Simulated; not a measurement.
A run of the program is set up as follows.

input.yaml

```yaml
crystal:
  lattice:
    - [3.4333277683, 0.0, 0.0]
    - [-1.7166638842, 2.9733490669, 0.0]
    - [0.0, 0.0, 6.39995]
  atoms:
    - { symbol: Ta, position: [0.0, 0.0, 0.010597] }
    - { symbol: Se, position: [0.6666666667, 0.3333333333, 0.743908] }
    - { symbol: S, position: [0.3333333333, 0.6666666667, 0.245495] }
kpoints:
  mp_grid: { grid: [9, 9, 4] }
  band_path:
    path:
      - [0.0, 0.0, 0.0]
      - [0.5, 0.0, 0.0]
      - [0.3333333333, 0.3333333333, 0.0]
      - [0.0, 0.0, 0.0]
      - [0.0, 0.0, 0.5]
      - [0.5, 0.0, 0.5]
      - [0.3333333333, 0.3333333333, 0.5]
      - [0.0, 0.0, 0.5]
    npoints: 10
scf:
  occupations: { method: fermi_dirac, width: 0.05 }
hamiltonian:
  xc: pbesol
  pseudopotentials: { kind: all_electron, lapw: { basis_error: 0.002 } }
output:
  forces: true
  stress: true
  eigenvalues: true
```

Potentials or basis: all-electron LAPW, scalar-relativistic.

Launch:

```bash
$ dft run input.yaml --threads 2 --pin off --max-ram 8192MiB --backend cpu --events-out ev --progress --plain --runs-dir out
```

Q: Estimate the band gap along the path.

A: None (metal or under the smearing width).

Q: Estimate the pressure.

A: -4.3 GPa.

Q: Predict the largest force.

A: 0.421 eV/Å.

Forces on the atoms (eV/Å):
```
Ta   0.000  0.000 -0.017
Se   0.000  0.000  0.421
S    0.000  0.000 -0.404
```

Caveat: spin-orbit coupling is left out, which moves the levels of the heavy elements; this functional lacks dispersion, which binds the layers, so the pressure and a relaxed spacing across them are unreliable.

Timing: the PBEsol band structure behind this (3 atoms in its input) took 39 s (wall time) on 2 threads of Arm Neoverse V1, with a peak memory of 0.46 GiB. The host was shared, so the time is rough. The program was a development build.
